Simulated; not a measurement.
**Choice of functional: SrTl**

```xyz
2
Lattice="4.0320 0.0000 0.0000 0.0000 4.0320 0.0000 0.0000 0.0000 4.0320" Properties=species:S:1:pos:R:3 pbc="T T T"
Sr    0.0000    0.0000    0.0000
Tl    2.0160    2.0160    2.0160
```

Atom numbers follow the list: Sr1, Tl2.

The cell is COD entry 1540774, as deposited and not checked against the literature; nothing was relaxed. It is an old determination, and later ones may differ.

No spin–orbit coupling, which matters for the heavy atoms here.

One fixed cell is solved with several functionals by PAW (frozen-core files), scalar-relativistically. A positive pressure means that the functional wants a larger cell.

The PAW files were made with PBE; their cores are remade for each functional.

Numerical set-up: a Γ-centred 8×8×8 k mesh, Fermi–Dirac smearing of 0.05 eV, cutoff 420 eV, no spin polarisation.

Cutoffs: PBE 420 eV, LDA 420 eV, PBEsol 420 eV, r²SCAN 500 eV.

| setting | P (GPa) | lowest level at Γ above −25 eV, from the valence-band top or, without a gap, the Fermi level (eV) |
| --- | --- | --- |
| PBE | 1.69 | -17.75 |
| LDA | -1.85 | -17.64 |
| PBEsol | -0.30 | -17.63 |
| r²SCAN | 0.75 | -18.52 |

Run times: 4 timed runs behind this (inputs of 2 atoms) needed 5.7 to 21 s of wall time each, on one thread of Arm Neoverse V1 or Intel Xeon Platinum 8175M (Skylake/Cascade Lake). Launch command: `dft run input.yaml --threads 1 --pin off --max-ram 2048MiB --backend cpu --events-out ev --progress --plain --runs-dir out`. The hosts were shared, and the program was a development build.
